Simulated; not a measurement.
Wanted: the native input for a run.

| Property | Result |
| --- | --- |
| Task | single point |
| Functional | PBE |
| Potentials or basis | built-in PAW |
| Cutoff | 420 eV (not typed: the program's choice for these potentials) |
| k mesh | 7 × 7 × 7 |
| Occupations | gaussian, width 0.028 eV |
| Spin | no spin polarisation |

In2Au:

```
Au In
1.0
     0.00000    3.25100    3.25100
     3.25100    0.00000    3.25100
     3.25100    3.25100    0.00000
Au In
1 2
Cartesian
  0.0000 0.0000 0.0000
  4.8765 4.8765 4.8765
  1.6255 1.6255 1.6255
```

One way to write it, as run:

input.yaml

```yaml
crystal:
  lattice:
    - [0.0, 3.251, 3.251]
    - [3.251, 0.0, 3.251]
    - [3.251, 3.251, 0.0]
  atoms:
    - { symbol: Au, position: [0.0, 0.0, 0.0] }
    - { symbol: In, position: [0.75, 0.75, 0.75] }
    - { symbol: In, position: [0.25, 0.25, 0.25] }
hamiltonian:
  xc: pbe
  pseudopotentials: { kind: paw }
kpoints:
  mp_grid: { grid: [7, 7, 7] }
scf:
  occupations: { method: gaussian, width: 0.028 }
output:
  forces: true
  stress: true
  eigenvalues: true
```

Potentials or basis: built-in PAW.

Launch:

```bash
$ dft run input.yaml --threads 2 --pin off --max-ram 5632MiB --backend cpu --events-out ev --progress --plain --runs-dir out
```

It gave:

```yaml
Pressure: 5.7 GPa
Band_gap_on_the_k_mesh: none (metal or under the smearing width)
```

Wall time 1.7 s on 2 threads of Arm Neoverse V1, with other jobs on the host, peak memory 0.35 GiB.
